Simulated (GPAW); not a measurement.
CdS (Hawleyite):

```
Cd S
1.0
     0.00000    2.91650    2.91650
     2.91650    0.00000    2.91650
     2.91650    2.91650    0.00000
Cd S
1 1
Direct
  0.00000 0.00000 0.00000
  0.75000 0.75000 0.75000
```

| Property | Result |
| --- | --- |
| Program | GPAW 26.7.0 |
| Task | relaxation of cell and atoms |
| Functional | PBEsol |
| Dispersion | D3(BJ) |
| Potentials or basis | PAW data sets generated in the run's folder for this functional |
| Cutoff | 600 eV |
| Basis | pw |
| k mesh | 8 × 8 × 8 |
| Occupations | fermi-dirac, width 0.05 eV |
| Spin | no spin polarisation |

At the start: pressure -2.2 GPa; volume 24.81 Å³/atom.

Problem. Where does the relaxation end?

Solution. Over 3 steps the energy falls by 6.1 meV/atom and the volume is 23.89 Å³/atom (-3.7 %); space group F-43m (No. 216, to 0.05 Å).

Step by step:
| step | energy change (eV) | largest force (eV/Å) | pressure (GPa) | volume (Å³) |
| --- | --- | --- | --- | --- |
| 1 | 0.0000 | 0.0000 | -2.23 | 49.62 |
| 2 | -0.0045 | 0.0000 | -1.81 | 49.25 |
| 3 | -0.0121 | 0.0000 | 0.10 | 47.79 |

Final structure:
```cif
data_structure
_symmetry_space_group_name_H-M 'P 1'
_symmetry_Int_Tables_number 1
_cell_length_a 4.0732
_cell_length_b 4.0732
_cell_length_c 4.0732
_cell_angle_alpha 60.000
_cell_angle_beta 60.000
_cell_angle_gamma 60.000
_cell_volume 47.79
loop_
_atom_site_label
_atom_site_type_symbol
_atom_site_fract_x
_atom_site_fract_y
_atom_site_fract_z
_atom_site_occupancy
Cd1 Cd 0.00000 0.00000 0.00000 1
S1 S 0.75000 0.75000 0.75000 1
```

Caveat: the real-space grid changes only in steps as the cell moves.

The PBEsol+D3(BJ) cell relaxation behind this (2 atoms in its input) took 50 s on one thread of Arm Neoverse V1. The host was shared, so the time is rough.
